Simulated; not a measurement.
**Calculated ¹⁷O NMR of the central transition for Li₂Ti₃O₇**

Cell: a Materials Project structure (computed, not necessarily an observed phase), atoms as given.

Space group P2_1/m (No. 11); a = 7.8463, b = 3.7950, c = 9.3304 Å, β = 99.26°.

```csv
site,Wyckoff,site symmetry,x,y,z
Li1,2e,m,0.3018,0.7500,0.4148
Li2,2e,m,0.5093,0.7500,0.8567
Ti5,2e,m,0.1574,0.2500,0.9758
Ti6,2e,m,0.0437,0.2500,0.2781
Ti7,2e,m,0.2747,0.2500,0.6690
O11,2e,m,0.0905,0.7500,0.9482
O12,2e,m,0.9924,0.7500,0.2498
O13,2e,m,0.1810,0.2500,0.4524
O14,2e,m,0.2084,0.7500,0.6740
O15,2e,m,0.3564,0.2500,0.8991
O16,2e,m,0.2398,0.2500,0.1706
O17,2e,m,0.4890,0.2500,0.6528
```

One atom of each set is listed.

The numbers come from a DFT calculation (r2SCAN, plane waves and PAW, scalar-relativistic, 500 eV cutoff, Γ-centred 3×6×3 k-points, Fermi–Dirac smearing 0.02 eV).

¹⁷O has I = 5/2 and Q = -25.58 mb (Pyykkö 2018); at 16.4 T its Larmor frequency is ν₀ = 94.7 MHz. Only the quadrupole interaction is simulated: positions count from each site's isotropic chemical shift, and J coupling is left out, as are shift anisotropy and dipolar coupling, which fast spinning averages.

Q: Give C_Q, η, the quadrupolar product P_Q = |C_Q|(1 + η²/3)^½, the second-order isotropic shift and the breadth of the pattern (fast magic-angle spinning) for each O site.

A: 

```
site                                                      first shell  C_Q (MHz)     η  P_Q (MHz)  δ_QIS (ppm)  breadth (kHz)
 O11                                              4 Ti at 1.97–2.20 Å      -1.53  0.27       1.55        -1.60          0.346
 O12                         4 Ti at 1.95–2.34 Å; also 1 Li at 2.66 Å     -0.984  0.50       1.02       -0.702          0.154
 O13                              2 Ti at 1.80–2.04 Å, 2 Li at 2.17 Å       1.08  0.51       1.12       -0.846          0.186
 O14                    3 Ti at 1.97–2.10 Å; also 2 Li at 2.64–2.68 Å       1.10  0.47       1.13       -0.861          0.189
 O15                         2 Ti at 1.82–2.14 Å, 3 Li at 2.31–2.35 Å       1.56  0.85       1.73        -2.01          0.429
 O16         2 Ti at 1.83–1.97 Å, 1 Li at 2.02 Å; also 2 Li at 2.95 Å       1.12  0.83       1.24        -1.03          0.220
 O17  1 Ti at 1.71 Å, 1 Li at 1.85 Å, angle 165°; also 2 Li at 2.67 Å       1.38  0.49       1.43        -1.37          0.302
```

δ_QIS = −(ν_Q²/30ν₀²)[I(I+1) − 3/4](1 + η²/3) × 10⁶ ppm with ν_Q = 3|C_Q|/[2I(2I−1)]; it falls as 1/B₀² in ppm, and the breadth as 1/B₀ in kHz.

At O14 V_zz stands upright on the plane through its three neighbours (within 8°). At O17 V_zz points along the shorter of its two bonds, to Ti (within 11°).

At this cell the r2SCAN pressure is -6 GPa, so with r2SCAN the cell would shrink if it were relaxed. The entry's cell may itself be off. The largest force is 1.0 eV/Å, so the atoms aren't at the calculated equilibrium and relaxing them would move these values.

Time and hardware: the run behind this (24 atoms in its input) took 2.2 min of wall time on one thread of Arm Neoverse V1. Launch command: `dft run input.yaml --threads 1 --pin off --max-ram 2560MiB --backend cpu --events-out ev --progress --plain --runs-dir out`. The host was shared with other jobs. The program was a development build.
